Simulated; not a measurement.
## Exchange couplings of MnNi3 (Pm-3m)

Geometry: a structure as deposited in COD; nothing is relaxed.

Settings: PBE, 8×8×8 k mesh, Fermi–Dirac smearing of 0.03 eV. PAW means the program on its default frozen-core files. Site moments are integrated in spheres about the atoms.

The run was typed so:

```yaml
crystal:
  lattice:
    - [3.593, 0.0, 0.0]
    - [0.0, 3.593, 0.0]
    - [0.0, 0.0, 3.593]
  atoms:
    - { symbol: Mn, position: [0.0, 0.0, 0.0], spin: 3.3 }
    - { symbol: Ni, position: [0.0, 0.5, 0.5], spin: 0.6 }
    - { symbol: Ni, position: [0.5, 0.0, 0.5], spin: 0.6 }
    - { symbol: Ni, position: [0.5, 0.5, 0.0], spin: 0.6 }
magnetization:
  spin_polarized: true
kpoints:
  mp_grid: { grid: [8, 8, 8] }
  band_path:
    path:
      - [0.0, 0.0, 0.0]
      - [0.0, 0.5, 0.0]
      - [0.5, 0.5, 0.0]
      - [0.0, 0.0, 0.0]
      - [0.5, 0.5, 0.5]
      - [0.0, 0.5, 0.0]
      - [0.5, 0.5, 0.5]
      - [0.5, 0.5, 0.0]
    npoints: 8
scf:
  occupations: { method: fermi_dirac, width: 0.03 }
  lower_state_search: "off"
hamiltonian:
  xc: pbe
  pseudopotentials: { kind: paw }
output:
  eigenvalues: false
  eigenstates:
    nscf_kmesh: { grid: [8, 8, 8] }
    top_band: c41
    exchange_couplings: { magnetic: [{ species: Mn }, { species: Ni }] }
```

Command: `dft run input.yaml --threads 2 --pin off --max-ram 6144MiB --backend cpu --events-out ev --progress --plain --runs-dir out`

Site moments (μB): Mn1 3.26, Ni2 0.60, Ni3 0.60, Ni4 0.60. Cell moment 5.04 μB.

Couplings come from the force theorem (directions of the magnetic atoms constrained, all else relaxed) on a 8×8×8 mesh, with E = −Σ J e_i·e_j over ordered pairs of unit vectors, so positive J favours parallel moments.

```
                   pair  count  J PAW (meV)
       Mn1–Ni at 2.54 Å     12        +8.82
       Ni2–Mn at 2.54 Å      4        +8.82
       Ni2–Ni at 2.54 Å      8        +4.27
       Mn1–Mn at 3.59 Å      6        +6.69
Ni2–Ni at 3.59 Å, set 1      2        -1.41
Ni2–Ni at 3.59 Å, set 2      4        +0.03
       Mn1–Ni at 4.40 Å     24        +0.73
       Ni2–Mn at 4.40 Å      8        +0.73
       Ni2–Ni at 4.40 Å     16        +0.36
       Mn1–Mn at 5.08 Å     12        -0.50
Ni2–Ni at 5.08 Å, set 1      8        -0.40
Ni2–Ni at 5.08 Å, set 2      4        +0.49
```

Pairs at one distance with different couplings are listed as sets.

Q: What ordering temperature follows for classical moments?

A: 802 K in mean field, and 593 K by Tyablikov's decoupling, from all shells, not only those listed. Mean field overestimates it as a rule, and the couplings show only that this order is stable against small turns, not that no other order lies lower.

Q: What spin-wave stiffness do they give?

A: D = 400, 400 and 400 meV Å² along x, y and z; on one mesh this is a rough figure.

The couplings come from one mesh, and their convergence in k wasn't tested.

The runs typed with the search for lower states off end where their start leads. The magnetic state is the one that this cell and start allow. It needn't be the compound's measured order, which may need a larger cell or be absent.

Cost: the run behind this (4 atoms in its input) took 2.2 min (wall time) on 2 threads of Intel Xeon 6975P-C (Granite Rapids), with a peak memory of 1 GiB. The host was shared, and the program was a development build.
